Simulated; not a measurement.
ZrCo₃B₂: computed DOS

```xyz
6
Lattice="4.8630 0.0000 0.0000 -2.4315 4.2115 0.0000 0.0000 0.0000 3.0430" Properties=species:S:1:pos:R:3 pbc="T T T"
Zr    0.0000    0.0000    0.0000
Co    2.4315    0.0000    1.5215
Co    1.2157    2.1057    1.5215
Co   -1.2157    2.1057    1.5215
B     0.0000    2.8077    0.0000
B     2.4315    1.4038    0.0000
```

The cell is COD entry 1510632, as deposited and not checked against the literature; nothing was relaxed.

Method: DFT, PBE, all-electron LAPW, scalar-relativistic.

Sampling and basis: a Γ-centred 7×7×10 k mesh, Fermi–Dirac smearing of 0.05 eV, basis error target 1 meV/atom, spin-polarised from start moments Co2 2, Co3 2, Co4 2 μB (the moments died away, and the run ended non-magnetic).

**Question.** Which of the resolved shells contributes most within 0.3 eV of the Fermi level?

**Answer.** Co 3d, with 62 % of all states there; Zr 4d follows with 21 %.

**Question.** Where is the centre of the filled Co 3d states between -14 eV and the top of the filled states?

**Answer.** -2.29 eV from the Fermi level.

**Question.** Tabulate the density of states.

**Answer.** States per eV and cell, averaged over 0.4 eV, from -9.8 to 6.0 eV, with energies (bin centres) from the Fermi level; empty bins are left out. The partial columns, the largest 3 alone, are projections on Löwdin-orthogonalised atomic shells (those that the program's projection atoms carry: the occupied ones and, for some elements, an empty d or f shell; other empty shells have no column), summed over atoms of an element. Weights on diffuse s and p shells depend on that basis and aren't pure angular character.
```
E (eV)  total  Co 3d  Zr 4d  B 2p
  -9.7   0.92   0.05   0.02  0.08
  -9.3   0.66   0.04   0.02  0.07
  -8.9   1.00   0.06   0.07  0.12
  -8.5   1.30   0.09   0.11  0.16
  -8.1   1.50   0.17   0.13  0.17
  -7.7   1.77   0.37   0.16  0.15
  -7.3   1.24   0.41   0.08  0.09
  -6.9   0.39   0.10   0.02  0.08
  -6.5   0.45   0.10   0.03  0.18
  -6.1   0.78   0.18   0.06  0.33
  -5.7   1.72   0.42   0.12  0.79
  -5.3   2.10   0.63   0.15  0.92
  -4.9   2.74   1.14   0.14  1.05
  -4.5   4.20   1.97   0.23  1.45
  -4.1   3.72   2.04   0.23  0.98
  -3.7   5.74   3.38   0.43  1.48
  -3.3   7.51   4.67   0.87  1.61
  -2.9   6.77   4.65   0.84  0.92
  -2.5   7.15   5.66   0.51  0.73
  -2.1   5.80   4.52   0.65  0.20
  -1.7   8.04   6.09   1.09  0.33
  -1.3   8.06   6.81   0.55  0.41
  -0.9   8.96   8.18   0.31  0.28
  -0.5   6.07   5.26   0.31  0.29
  -0.1   3.32   2.23   0.52  0.37
   0.3   3.21   1.69   0.95  0.35
   0.7   3.54   2.16   0.85  0.33
   1.1   6.38   3.52   1.55  0.91
   1.5   2.70   1.17   0.84  0.46
   1.9   2.04   0.66   0.74  0.47
   2.3   1.79   0.51   0.83  0.34
   2.7   1.54   0.40   0.82  0.23
   3.1   2.68   0.62   1.48  0.42
   3.5   3.72   0.70   2.00  0.78
   3.9   2.84   0.47   1.45  0.68
   4.3   1.26   0.25   0.42  0.30
   4.7   3.33   0.56   1.00  0.85
   5.1   3.53   0.54   0.99  1.25
   5.5   3.37   0.38   1.06  1.39
   5.9   2.26   0.28   0.46  1.10
```

The run behind this (6 atoms in its input) took 73 s of wall time on 2 threads (processor not recorded). The program was a development build.
